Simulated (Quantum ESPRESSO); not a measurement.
The system is ZrSeS.

```xyz
3
Lattice="3.7500 0.0000 0.0000 -1.8750 3.2476 0.0000 0.0000 0.0000 6.2348" Properties=species:S:1:pos:R:3 pbc="T T T"
Zr    0.0000    0.0000    0.0780
Se    1.8750    1.0825    4.6972
S     0.0000    2.1651    1.4596
```

The cell comes from a database or a generator and needn't be the stable form of this composition.

Program: Quantum ESPRESSO 7.5. Alike in all runs: no spin polarisation; cell as given; smearing fermi-dirac 0.05 eV. Hardware: 2 MPI ranks on Arm Neoverse V2, with other jobs on the host.

Q: Order these runs on this cell by their wall time, lowest first.
A. task band structure; level r2SCAN; potentials or basis SG15 PBE 1.2; k mesh 6 × 6 × 4; cutoff (eV) 952; symmetry off; SCF threshold 1e-08 Ry
B. task band structure; level LDA; potentials or basis GBRV 1.5 LDA; k mesh 8 × 8 × 5; cutoff (eV) 612; SCF threshold 6e-10 Ry; form of the LDA correlation PZ81
C. task single point; level PBEsol; potentials or basis GBRV 1.5 PBEsol; k mesh 8 × 8 × 5; cutoff (eV) 612; SCF threshold 6e-10 Ry

A: C (28 s), B (75 s), A (260 s).
